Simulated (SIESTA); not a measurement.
TiAu under changes of volume

One of the cells (17.940 Å³/atom); the others are scaled copies at fixed shape and fractional positions:

```
Au Ti
1.0
     3.00625    0.00000    0.00000
    -1.50313    2.60349    0.00000
     0.00000    0.00000    4.58418
Au Ti
1 1
Direct
  0.33333 0.66667 0.50000
  0.00000 0.00000 0.00000
```

Measurements of this composition are mostly on another form, of space group No. 51.

```yaml
Program: SIESTA 5.4.2
Functional: PBEsol
Potentials_or_basis: PseudoDojo 0.4 standard (PBEsol files)
Basis: DZP (energy shift 0.003 Ry; two zetas on semicore shells)
Grid_cutoff: 800 Ry
Energy_shift: 0.003 Ry
k_mesh: 10 × 10 × 6
Occupations: fermi-dirac, width 0.05 eV
Spin: no spin polarisation
```

```csv
volume (Å³/atom),energy over the lowest point (meV/atom),pressure (GPa)
16.533,0.00,1.5
16.884,0.66,-1.8
17.236,8.02,-4.6
17.940,38.59,-9.1
18.291,?,?
18.643,87.26,-12.7
```

What does the run at 18.291 Å³/atom give?

Energy over the lowest point 61.00 meV/atom; pressure -11.1 GPa.

Worked out: A Birch-Murnaghan fit of order 3 (a polynomial in V^(-2/3)) to the other rows has its minimum at 16.67 Å³/atom with B0 = V·E''(V) = 148 GPa and B' = 4.6 at fixed shape and positions, which overstates the stiffness. It gives 60.92 meV/atom at 18.291 Å³/atom, against the run's 61.00, and -dE/dV = -11.1 GPa, against -11.1.

Energies are extrapolated to zero smearing.

Caveats: short orbitals over semicore shells can move pressures by several GPa; the basis of atomic orbitals isn't converged, which shifts pressures, moduli and gaps.

Run times: 6 timed runs behind this (PBEsol single point; inputs of 2 atoms) took 58 s to 1.8 min of wall time each (median 83 s), on one thread of Intel Xeon 6975P-C (Granite Rapids). Launch command of the longest: `siesta < TiAu.fdf > TiAu.out 2>&1`. The hosts were shared with other jobs.
